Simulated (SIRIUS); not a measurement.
# NbB2 (P6/mmm) in SIRIUS: convergence with k mesh

Aim: find how far k mesh must go before the results for NbB2 settle, at PBE. This setting moves, with any that are tied to it; all else stays.

Program: SIRIUS 7.12.0. These are calculated values, not measurements. Logs are shortened: lines on timing, memory, paths and dates and some standing lists are left out, and cuts for length are marked. The log counts tension as positive stress, the text compression.

### 1 The structure

Symmetry: P6/mmm, No. 191, hexagonal system. Conventional cell: a = 3.086 Å, b = 3.086 Å, c = 3.306 Å, α = 90.00°, β = 90.00°, γ = 120.00°. Nb (site symmetry 6/mmm) is surrounded by 12 B at 2.43 Å. B (site symmetry -6m2) has 3 B at 1.78 Å as nearest neighbours.

### 2 With k mesh 2 × 2 × 2

File sirius.json:

```json
{
  "control": {
    "processing_unit": "cpu",
    "std_evp_solver_name": "lapack",
    "gen_evp_solver_name": "lapack",
    "verbosity": 2,
    "print_forces": true,
    "ortho_rf": true,
    "use_second_variation": true,
    "rmt_max": 3.0,
    "num_bands_to_print": 22,
    "save_wf": true
  },
  "parameters": {
    "electronic_structure_method": "full_potential_lapwlo",
    "xc_functionals": ["XC_GGA_X_PBE", "XC_GGA_C_PBE"],
    "core_relativity": "dirac",
    "valence_relativity": "iora",
    "num_fv_states": 22,
    "smearing": "fermi_dirac",
    "smearing_width": 0.0018374661,
    "pw_cutoff": 20,
    "gk_cutoff": 3.94,
    "lmax_apw": 11,
    "lmax_rho": 8,
    "lmax_pot": 8,
    "num_mag_dims": 0,
    "auto_rmt": 0,
    "ngridk": [2, 2, 2],
    "shiftk": [0, 0, 0],
    "num_dft_iter": 80,
    "energy_tol": 1e-07,
    "density_tol": 1e-05,
    "use_symmetry": true
  },
  "settings": {"tol_ne": 1e-10},
  "iterative_solver": {"type": "exact"},
  "mixer": {"type": "anderson", "beta": 0.5, "max_history": 8},
  "unit_cell": {
    "lattice_vectors": [[5.8316948206, 0.0, 0.0], [-2.9158474103, 5.0503958618, 0.0], [0.0, 0.0, 6.247434568]],
    "atom_types": ["B", "Nb"],
    "atom_files": {"B": "B.json", "Nb": "Nb.json"},
    "atoms": {"B": [[0.6666666667, 0.3333333333, 0.5], [0.3333333333, 0.6666666667, 0.5]], "Nb": [[0.0, 0.0, 0.0]]}
  }
}
```

File B.json:

```json
{
  "name": "boron",
  "symbol": "B",
  "number": 5,
  "mass": 10.811,
  "rmin": 1e-06,
  "rmt": 1.65,
  "nrmt": 800,
  "rinf": 17.81,
  "core": "",
  "valence": [
    {"basis": [{"enu": 0.38, "dme": 0, "n": 0, "auto": 0}, {"enu": 0.38, "dme": 1, "n": 0, "auto": 0}]},
    {"l": 0, "n": 1, "basis": [{"enu": 0.4259, "dme": 0, "n": 0, "auto": 0}]},
    {"l": 1, "n": 2, "basis": [{"enu": 0.48, "dme": 0, "n": 0, "auto": 0}]},
    {"l": 2, "n": 3, "basis": [{"enu": 0.48, "dme": 0, "n": 0, "auto": 0}]},
    {"l": 3, "n": 4, "basis": [{"enu": 0.48, "dme": 0, "n": 0, "auto": 0}]}
  ],
  "lo": [
    {
      "l": 0,
      "basis": [{"enu": 0.4259, "dme": 0, "n": 0, "auto": 0}, {"enu": 0.4259, "dme": 1, "n": 0, "auto": 0}]
    },
    {
      "l": 0,
      "basis": [{"enu": 0.4259, "dme": 1, "n": 0, "auto": 0}, {"enu": 0.4259, "dme": 2, "n": 0, "auto": 0}]
    },
    {
      "l": 0,
      "basis": [{"enu": -5.9464, "dme": 0, "n": 1, "auto": 1}, {"enu": -5.9464, "dme": 1, "n": 1, "auto": 1}]
    },
    {
      "l": 0,
      "basis": [{"enu": 0.4259, "dme": 0, "n": 0, "auto": 0}, {"enu": 4.8336, "dme": 0, "n": 0, "auto": 0}]
    },
    {"l": 1, "basis": [{"enu": 0.48, "dme": 0, "n": 0, "auto": 0}, {"enu": 0.48, "dme": 1, "n": 0, "auto": 0}]},
    {"l": 1, "basis": [{"enu": 0.48, "dme": 1, "n": 0, "auto": 0}, {"enu": 0.48, "dme": 2, "n": 0, "auto": 0}]},
    {"l": 1, "basis": [{"enu": 0.48, "dme": 0, "n": 0, "auto": 0}, {"enu": 5.5489, "dme": 0, "n": 0, "auto": 0}]},
    {"l": 2, "basis": [{"enu": 0.48, "dme": 0, "n": 0, "auto": 0}, {"enu": 0.48, "dme": 1, "n": 0, "auto": 0}]},
    {"l": 2, "basis": [{"enu": 0.48, "dme": 1, "n": 0, "auto": 0}, {"enu": 0.48, "dme": 2, "n": 0, "auto": 0}]},
    {"l": 2, "basis": [{"enu": 0.48, "dme": 0, "n": 0, "auto": 0}, {"enu": 6.21, "dme": 0, "n": 0, "auto": 0}]},
    {"l": 3, "basis": [{"enu": 0.48, "dme": 0, "n": 0, "auto": 0}, {"enu": 0.48, "dme": 1, "n": 0, "auto": 0}]}
  ],
  "free_atom": [... radial grid and density of the free atom, the start of the SCF ...]
}
```

File Nb.json:

```json
{
  "name": "niobium",
  "symbol": "Nb",
  "number": 41,
  "mass": 92.90638,
  "rmin": 1e-06,
  "rmt": 2.41,
  "nrmt": 800,
  "rinf": 17.91,
  "core": "1s2s2p3s3p3d",
  "valence": [
    {"basis": [{"enu": 0.38, "dme": 0, "n": 0, "auto": 0}, {"enu": 0.38, "dme": 1, "n": 0, "auto": 0}]},
    {"l": 0, "n": 1, "basis": [{"enu": 0.48, "dme": 0, "n": 0, "auto": 0}]},
    {"l": 1, "n": 2, "basis": [{"enu": 0.48, "dme": 0, "n": 0, "auto": 0}]},
    {"l": 2, "n": 3, "basis": [{"enu": 0.48, "dme": 0, "n": 0, "auto": 0}]},
    {"l": 3, "n": 4, "basis": [{"enu": 0.48, "dme": 0, "n": 0, "auto": 0}]}
  ],
  "lo": [
    {"l": 0, "basis": [{"enu": 0.48, "dme": 0, "n": 0, "auto": 0}, {"enu": 0.48, "dme": 1, "n": 0, "auto": 0}]},
    {
      "l": 0,
      "basis": [{"enu": -1.5446, "dme": 0, "n": 4, "auto": 1}, {"enu": -1.5446, "dme": 1, "n": 4, "auto": 1}]
    },
    {
      "l": 0,
      "basis": [{"enu": -1.5446, "dme": 1, "n": 4, "auto": 1}, {"enu": 0.48, "dme": 0, "n": 0, "auto": 0}]
    },
    {"l": 0, "basis": [{"enu": 0.48, "dme": 0, "n": 0, "auto": 0}, {"enu": 3.2348, "dme": 0, "n": 0, "auto": 0}]},
    {"l": 1, "basis": [{"enu": 0.48, "dme": 0, "n": 0, "auto": 0}, {"enu": 0.48, "dme": 1, "n": 0, "auto": 0}]},
    {
      "l": 1,
      "basis": [{"enu": -0.6722, "dme": 0, "n": 4, "auto": 1}, {"enu": -0.6722, "dme": 1, "n": 4, "auto": 1}]
    },
    {
      "l": 1,
      "basis": [{"enu": -0.6722, "dme": 1, "n": 4, "auto": 1}, {"enu": 0.48, "dme": 0, "n": 0, "auto": 0}]
    },
    {"l": 1, "basis": [{"enu": 0.48, "dme": 0, "n": 0, "auto": 0}, {"enu": 3.648, "dme": 0, "n": 0, "auto": 0}]},
    {"l": 2, "basis": [{"enu": 0.48, "dme": 0, "n": 0, "auto": 0}, {"enu": 0.48, "dme": 1, "n": 0, "auto": 0}]},
    {"l": 2, "basis": [{"enu": 0.48, "dme": 1, "n": 0, "auto": 0}, {"enu": 0.48, "dme": 2, "n": 0, "auto": 0}]},
    {"l": 2, "basis": [{"enu": 0.48, "dme": 0, "n": 0, "auto": 0}, {"enu": 3.1659, "dme": 0, "n": 0, "auto": 0}]},
    {"l": 3, "basis": [{"enu": 0.48, "dme": 0, "n": 0, "auto": 0}, {"enu": 0.48, "dme": 1, "n": 0, "auto": 0}]},
    {"l": 3, "basis": [{"enu": 0.48, "dme": 0, "n": 0, "auto": 0}, {"enu": 3.4758, "dme": 0, "n": 0, "auto": 0}]}
  ],
  "free_atom": [... radial grid and density of the free atom, the start of the SCF ...]
}
```

File sirius_start.json:

```json
{
  "control": {
    "processing_unit": "cpu",
    "std_evp_solver_name": "lapack",
    "gen_evp_solver_name": "lapack",
    "verbosity": 1,
    "print_forces": false,
    "ortho_rf": true,
    "use_second_variation": true,
    "rmt_max": 3.0,
    "num_bands_to_print": 22,
    "save_wf": false
  },
  "parameters": {
    "electronic_structure_method": "full_potential_lapwlo",
    "xc_functionals": ["XC_LDA_X", "XC_LDA_C_PW"],
    "core_relativity": "dirac",
    "valence_relativity": "iora",
    "num_fv_states": 22,
    "smearing": "fermi_dirac",
    "smearing_width": 0.0055123983,
    "pw_cutoff": 20,
    "gk_cutoff": 3.15,
    "lmax_apw": 11,
    "lmax_rho": 8,
    "lmax_pot": 8,
    "num_mag_dims": 0,
    "auto_rmt": 0,
    "ngridk": [1, 1, 1],
    "shiftk": [0, 0, 0],
    "num_dft_iter": 30,
    "energy_tol": 0.01,
    "density_tol": 0.05,
    "use_symmetry": true
  },
  "settings": {"tol_ne": 1e-10},
  "iterative_solver": {"type": "exact"},
  "mixer": {"type": "anderson", "beta": 0.5, "max_history": 8},
  "unit_cell": {
    "lattice_vectors": [[5.8316948206, 0.0, 0.0], [-2.9158474103, 5.0503958618, 0.0], [0.0, 0.0, 6.247434568]],
    "atom_types": ["B", "Nb"],
    "atom_files": {"B": "B.json", "Nb": "Nb.json"},
    "atoms": {"B": [[0.6666666667, 0.3333333333, 0.5], [0.3333333333, 0.6666666667, 0.5]], "Nb": [[0.0, 0.0, 0.0]]}
  }
}
```

Potentials or basis: all-electron FP-LAPW, apw+lo standard.

On the command line:

```
> OMP_NUM_THREADS=1 sirius.scf --input=sirius_start.json --output=start.json
> OMP_NUM_THREADS=1 sirius.scf --input=sirius.json --output=output.json --task=1
```

Output:

```text
[info] SIRIUS version : 7.12.0
[info] number of MPI ranks           : 1
[info] MPI grid                      : 1 1
[info] maximum number of OMP threads : 1
[fft] FFT context for density and potential
[fft] =====================================
[fft]   plane wave cutoff                     : 20
[fft]   grid size                             : 40 40 45   total : 72000
[fft]   grid limits                           : -19 20   -19 20   -22 22
[fft]   number of G-vectors within the cutoff : 24837
[fft]   number of G-shells                    : 1286
[fft] FFT context for coarse grid
[fft] =====================================
[fft]   plane wave cutoff                     : 7.88
[fft]   grid size                             : 18 18 18   total : 5832
[fft]   grid limits                           : -8 9   -8 9   -8 9
[fft]   number of G-vectors within the cutoff : 1545
[fft]   number of G-shells                    : 107
[unit cell] lattice vectors
[unit cell]   a1 :       5.8316948206      0.0000000000      0.0000000000
[unit cell]   a2 :      -2.9158474103      5.0503958618      0.0000000000
[unit cell]   a3 :       0.0000000000      0.0000000000      6.2474345680
[unit cell] reciprocal lattice vectors
[unit cell]   b1 :       1.0774201155      0.6220487937     -0.0000000000
[unit cell]   b2 :       0.0000000000      1.2440975874      0.0000000000
[unit cell]   b3 :       0.0000000000     -0.0000000000      1.0057224672
[unit cell] unit cell volume :       184.00173814 [a.u.^3]
[unit cell] 1/sqrt(omega)    :         0.07372063
[unit cell] MT volume        :        96.26581725 (52.32%)
[unit cell] IT volume        :        87.73592088 (47.68%)
[unit cell] number of atom types : 2
[unit cell] type id : 0 symbol :  B mt_radius :   1.650000 num_atoms : 2
[unit cell] type id : 1 symbol : Nb mt_radius :   2.410000 num_atoms : 1
[unit cell] total number of atoms : 3
[unit cell] number of symmetry classes : 2
[unit cell] atom id  type id  class id             position                      vector_field
[unit cell] ------------------------------------------------------------------------------------------
[unit cell]      0        0        0      0.66667   0.33333   0.50000      0.00000   0.00000   0.00000
[unit cell]      1        0        0      0.33333   0.66667   0.50000      0.00000   0.00000   0.00000
[unit cell]      2        1        1      0.00000   0.00000   0.00000      0.00000   0.00000   0.00000
[unit cell] atom id         position (Cartesian, a.u.)
[unit cell] ---------------------------------------------
[unit cell]      0       2.915847    1.683465    3.123717
[unit cell]      1      -0.000000    3.366931    3.123717
[unit cell]      2       0.000000    0.000000    0.000000
[unit cell] class id : 0 atom id : 0 1
[unit cell] class id : 1 atom id : 2
[unit cell] minimum bond length:     3.366931
[... 308 lines left out ...]
[generate_core_charge_density] atom class : 1
[generate_core_charge_density]   n,l,k : 1 0 1  energy :        -690.37648644
[generate_core_charge_density]   n,l,k : 2 0 1  energy :         -96.09136981
[generate_core_charge_density]   n,l,k : 2 1 1  energy :         -88.14004431
[generate_core_charge_density]   n,l,k : 2 1 2  energy :         -84.61972271
[generate_core_charge_density]   n,l,k : 3 0 1  energy :         -15.57470109
[generate_core_charge_density]   n,l,k : 3 1 1  energy :         -12.58102240
[generate_core_charge_density]   n,l,k : 3 1 2  energy :         -12.01038624
[generate_core_charge_density]   n,l,k : 3 2 2  energy :          -6.72633122
[generate_core_charge_density]   n,l,k : 3 2 3  energy :          -6.62002560
[find] Total energy                   :   -3870.22960351 (Ha),   -7740.45920703 (Ry)
[find] iteration : 1, RMS (target) : 1.7633e-01 (1.0000e-05) , energy difference (target) : -2.4280e-02 (1.0000e-07)
[... 22 lines left out ...]
[find] valence_eval_sum               :     -27.26711312
[find] core_eval_sum                  :   -2256.71806220
[find] kinetic energy                 :    4003.78884970
[find] enuc                           :   -4685.69034815
[find] <rho|V^{XC}>                   :    -165.84968471
[find] <rho|E^{XC}>                   :    -127.37180338
[find] <mag|B^{XC}>                   :       0.00000000
[find] <rho|V^{H}>                    :   -6121.92434027
[find] smearing (-TS)                 :      -0.00088018
[find] SCF correction                 :      -0.00010925
[find] Total energy                   :   -3870.23558121 (Ha),   -7740.47116242 (Ry)
[find] Free energy (E-TS)             :   -3870.23646139 (Ha),   -7740.47292278 (Ry)
[find] band gap (eV)                  :       0.00000000
[find] Efermi                         :       0.52452121
[find] iteration : 7, RMS (target) : 5.9578e-06 (1.0000e-05) , energy difference (target) : -3.0464e-08 (1.0000e-07)
[find] converged after 8 SCF iterations!
[find] Charges and magnetic moments
[find] --------------------------------------------------------------------------------
[find] atom      charge    core leakage
[find] --------------------------------------------------------------------------------
[find]    0    3.769275    0.000000e+00
[find]    1    3.769275    0.000000e+00
[find]    2   38.886543    3.985009e-06
[find] total core leakage    : 3.98500947e-06
[find] interstitial charge   : 4.574901
[find] total charge          : 50.999994
[find] Energy
[find] --------------------------------------------------------------------------------
[find] valence_eval_sum               :     -27.26711312
[find] core_eval_sum                  :   -2256.71806220
[find] kinetic energy                 :    4003.78884970
[find] enuc                           :   -4685.69034815
[find] <rho|V^{XC}>                   :    -165.84968471
[find] <rho|E^{XC}>                   :    -127.37180338
[find] <mag|B^{XC}>                   :       0.00000000
[find] <rho|V^{H}>                    :   -6121.92434027
[find] smearing (-TS)                 :      -0.00088018
[find] SCF correction                 :      -0.00010925
[find] Total energy                   :   -3870.23558121 (Ha),   -7740.47116242 (Ry)
[find] Free energy (E-TS)             :   -3870.23646139 (Ha),   -7740.47292278 (Ry)
[find] band gap (eV)                  :       0.00000000
[find] Efermi                         :       0.52452121
[ground_state]
[ground_state] ==== total Forces in Ha/bohr =====
[ground_state] atom:    0, force:       0.0000000     -0.0000000      0.0000000
[ground_state] atom:    1, force:      -0.0000000     -0.0000000     -0.0000000
[ground_state] atom:    2, force:       0.0000000      0.0000000      0.0000000
[ground_state] ==== contribution from density =====
[ground_state] atom:    0, force:       0.0000000      0.0000000      0.0000000
[ground_state] atom:    1, force:       0.0000000     -0.0000000      0.0000000
[ground_state] atom:    2, force:       0.0000000      0.0000000      0.0000000
[ground_state] ==== contribution from Hartree potential =====
[ground_state] atom:    0, force:       0.0000000     -0.0000000      0.0000000
[ground_state] atom:    1, force:      -0.0000000      0.0000000     -0.0000000
[ground_state] atom:    2, force:       0.0000000      0.0000000      0.0000000
[ground_state] ==== contribution from IBS =====
[ground_state] atom:    0, force:       0.0000000      0.0000000      0.0000000
[ground_state] atom:    1, force:      -0.0000000     -0.0000000      0.0000000
[ground_state] atom:    2, force:       0.0000000      0.0000000      0.0000000
```

It took 36 s on 1 thread of Arm Neoverse V1, shared host; peak memory 0.38 GiB.

What came out:

- Free energy: -105314.4992 eV
- Band gap on the k mesh: none (metal or under the smearing width)
- All electrons inside the program's atomic spheres: Nb 38.89; B 3.77 (radii B 1.65, Nb 2.41 bohr)

### 3 With k mesh 3 × 3 × 2

sirius.json, as its differences from that of step 2:

```diff
@@ -28,3 +28,3 @@
     "auto_rmt": 0,
-    "ngridk": [2, 2, 2],
+    "ngridk": [3, 3, 2],
     "shiftk": [0, 0, 0],
```

B.json is that of step 2.

Nb.json is that of step 2.

sirius_start.json is that of step 2.

Potentials or basis: all-electron FP-LAPW, apw+lo standard.

On the command line:

```
> OMP_NUM_THREADS=1 sirius.scf --input=sirius_start.json --output=start.json
> OMP_NUM_THREADS=1 sirius.scf --input=sirius.json --output=output.json --task=1
```

Run time: 38 s. Hardware: 1 thread of Arm Neoverse V1, shared host; peak memory 0.38 GiB.

What came out:

```yaml
Free_energy: -105314.5863 eV
Band_gap_on_the_k_mesh: none (metal or under the smearing width)
All_electrons_inside_the_program's_atomic_spheres: Nb 38.90; B 3.76 (radii B 1.65, Nb 2.41 bohr)
```

(Part 1 of 3 ends here.)
